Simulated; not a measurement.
A 6-atom cell of CaBr₂ started from a crystallographic database was relaxed with 4 functionals, cell and atoms free, the symmetry of the start kept (meshes: PBE 4×4×6, r2SCAN 4×4×6, PBEsol 4×4×6, LDA 4×4×6). No spin polarisation and no zero-point or thermal motion.

The PBEsol result:
```
Ca Br
1.0
     6.50416    0.00000    0.00000
     0.00000    6.84403    0.00000
     0.00000    0.00000    4.29721
Ca Br
2 4
Direct
  0.00000 0.00000 0.00000
  0.50000 0.50000 0.50000
  0.26019 0.34177 0.00000
  0.73981 0.65823 0.00000
  0.76019 0.15823 0.50000
  0.23981 0.84177 0.50000
```

It is orthorhombic, Pnnm (No. 58); a = 6.504 Å, b = 6.844 Å, c = 4.297 Å in the conventional setting, 31.88 Å³ an atom. Ca is surrounded by 6 Br at 2.87–2.89 Å; Br is surrounded by 3 Ca at 2.87–2.89 Å.

(1) Order the functionals by the relaxed volume, smallest first.
A. PBE
B. PBEsol
C. r2SCAN
D. LDA

(2) How does the cell change with LDA?

(3) How does the cell change with r2SCAN?

(4) Held at the r2SCAN cell, what mean stress do LDA and PBE find, and does its sign point to their own minimum?

## Answers

(1) D (30.04 Å³/atom), B (31.88 Å³/atom), C (33.05 Å³/atom), A (34.19 Å³/atom).

(2) a = 6.344 Å, b = 6.748 Å, c = 4.210 Å; the volume differs by -5.8 % from PBEsol's. Around Ca lie 6 Br at 2.82–2.84 Å; around Br lie 3 Ca at 2.82–2.84 Å.

(3) a = 6.595 Å, b = 6.930 Å, c = 4.339 Å; the volume differs by +3.7 % from PBEsol's. Around Ca lie 6 Br at 2.90–2.91 Å; around Br lie 3 Ca at 2.90–2.91 Å.

(4) Yes. LDA -2.44 GPa, and its relaxed volume is -9.1 % from r2SCAN's; PBE +0.67 GPa, and its relaxed volume is +3.5 % from r2SCAN's. Compression counts positive, so a positive stress asks for a larger cell.

Wall times with 6 atoms in the input: LDA single point, 4.8 s; PBE band structure, 9.1 s; PBE relaxation, 16 s; PBEsol relaxation, 25 s; LDA relaxation, 28 s; r2SCAN relaxation, 41 s. They ran on 2 threads of AMD EPYC 7R13 (Zen 3). Launch command: `dft run input.yaml --threads 2 --pin off --max-ram 20275MiB --backend cpu --events-out ev --progress --plain --runs-dir out`. Each time covers all that its run computed. The hosts were shared with other jobs. The program was a development build.
